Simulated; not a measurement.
**Structures of Zr₂O: which is lowest?**

Plane-wave DFT with scalar-relativistic PAW potentials, cutoff 420 eV, Γ-centred meshes chosen by cell and gap, Gaussian smearing with energies taken to zero width. Every cell was relaxed (cell and atoms) in a run of its own, within the symmetry of its start. Functional: PBEsol.

Relaxed structures (starts from databases or built by putting these elements on another compound's sites):
A. P6_3/mmc, 6 atoms in the computed cell, a = 3.174 Å, c = 10.912 Å; sites (symmetry × multiplicity) Zr 3m. × 4, O -6m2 × 2; start: built
B. Pn-3m, 6 atoms in the computed cell, a = 4.800 Å; sites (symmetry × multiplicity) Zr .-3m × 4, O -43m × 2; start: database
C. P312, 18 atoms in the computed cell, a = 5.597 Å, c = 10.345 Å; sites (symmetry × multiplicity) Zr 1 × 6 + 1 × 6, O 3.. × 2 + 3.2 × 1 + 3.2 × 1 + 3.2 × 1 + 3.2 × 1; start: database
D. P4_2/mnm, 6 atoms in the computed cell, a = 5.362 Å, c = 3.253 Å; sites (symmetry × multiplicity) Zr m.2m × 4, O m.mm × 2; start: built

**Question.** Rank them by energy. Could pressure change the order?

**Answer.**
```csv
structure,group,E − E(lowest) (meV/atom),V (Å³/atom),gap on mesh (eV)
C,P312,0.0,15.59,0.00
D,P4_2/mnm,18.7,15.59,0.00
A,P6_3/mmc,235,15.87,0.00
B,Pn-3m,262,18.44,0.00
```

C is lowest, 19 meV/atom under D. The two lowest differ in volume by under 3 %, too little for a first-order estimate of what pressure does to that pair (other pairs aren't weighed here); with rigid cells even 3 % in favour of the higher one would need about 6 GPa. Other structures may lie lower than all of these, and vibrations aren't counted.

Run times: 4 timed runs behind this (PBEsol cell relaxation; inputs of 6 to 18 atoms) took 44 s to 2.1 min of wall time each, on 1 to 4 threads of various AMD EPYC and Intel Xeon processors. Launch command of the longest: `dft run input.yaml --threads 4 --pin off --max-ram 10240MiB --backend cpu --events-out ev --progress --plain --runs-dir out`. The hosts were shared, and the program was a development build.
